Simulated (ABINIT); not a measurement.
Input of an ABINIT 10.8.3 (patched build) run:

run.abi

```
# Pseudopotentials
pp_dirpath "./"
pseudos "Tl.LDA_PW-JTH.xml, F.LDA_PW-JTH.xml"

# Structure
acell 3.8794842102 3.9357048612 3.970378642 Angstrom
rprim
     0.0063356360     0.7033592231     0.7108063471
     0.7116354246     0.0043623698     0.7025354028
     0.7151977824     0.6989008481    -0.0054531323
ntypat 2
znucl 81 9
natom 2
typat 1 2
xred
     0.0000000000     0.0000000000     0.0000000000
     0.5000000000     0.5000000000     0.5000000000
chkprim 0
chksymtnons 0
tolsym 1.0e-6

# Plane-wave basis
ecut 23.0
pawecutdg 45.0

# k points
kptopt 1
ngkpt 6 6 6
nshiftk 1
shiftk 0.0 0.0 0.0

# Exchange and correlation
ixc 1

# Bands and occupations
nband 14
occopt 3
tsmear 0.00183747

# SCF cycle
nstep 100
tolvrs 1.0e-9

# Output
iomode 3
prtwf 0
prtden 0
prteig 0
prtebands 0
enunit 1
```

Potentials or basis: JTH PAW LDA v2.0.

The run is started by

```console
$ abinit run.abi > log 2>&1
```

Problem. Predict the band gap on the k mesh.

Solution. 1.81 eV, direct.

Problem. Estimate the pressure.

Solution. -3.2 GPa.

Stress tensor (GPa, compression positive):
```
-3.61 -0.16  0.04
-0.16 -2.87  0.07
 0.04  0.07 -3.24
```

Caveat: spin-orbit coupling is left out, which as a rule narrows the gap of such compounds by several tenths of an eV. A k mesh can miss the band edges.

Run time: the LDA-Teter single point behind this (2 atoms in its input) took 3.2 min (wall time) on one thread of Arm Neoverse V1. The host was shared with other jobs, which can slow a run.
